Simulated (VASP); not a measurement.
## ErZn under changes of volume

One of the cells (22.015 Å³/atom); the others are scaled copies at fixed shape and fractional positions:

```
Er Zn
1.0
     3.53113    0.00000    0.00000
     0.00000    3.53113    0.00000
     0.00000    0.00000    3.53113
Er Zn
1 1
Direct
  0.00000 0.00000 0.00000
  0.50000 0.50000 0.50000
```

The cell comes from a database or a generator and needn't be the stable form of this composition.

* Program: VASP 6.6.1
* Functional: PBE
* Potentials or basis: VASP PAW PBE potentials, release 64 (Er, Zn)
* Cutoff: 520 eV
* k mesh: 8 × 8 × 8
* Occupations: fermi-dirac, width 0.05 eV
* Spin: collinear spin, ferromagnetic start
* Starting moments: [3.0, 0.0] μB

| volume (Å³/atom) | energy over the lowest point (meV/atom) | pressure (GPa) |
| --- | --- | --- |
| 20.288 | 57.67 | 7.8 |
| 20.720 | 38.88 | 6.3 |
| 21.151 | 24.32 | 4.8 |
| 22.015 | 6.14 | 2.3 |
| 22.446 | ? | ? |
| 22.878 | 0.00 | 0.3 |

What does the run at 22.446 Å³/atom give?

Energy over the lowest point 1.73 meV/atom; pressure 1.2 GPa.

Worked out: A Birch-Murnaghan fit of order 3 (a polynomial in V^(-2/3)) to the other rows has its minimum at 22.97 Å³/atom, just outside them, with B0 = V·E''(V) = 46 GPa and B' = 5.1. It gives 1.73 meV/atom at 22.446 Å³/atom, against the run's 1.73, and -dE/dV = 1.1 GPa, against 1.2.

Energies are extrapolated to zero smearing.

Caveats: the magnetic or orbital state may not be the lowest; without U or exact exchange the f levels are misplaced, which can close gaps and shift moments and volumes.

Timing: 5 timed runs behind this (PBE equation of state; inputs of 2 atoms) took 64 to 69 s of wall time each (median 67 s), on one MPI rank of Intel Xeon 6975P-C (Granite Rapids). Launch command: `mpirun -np 1 vasp_std > vasp.out`. The hosts were shared with other jobs.
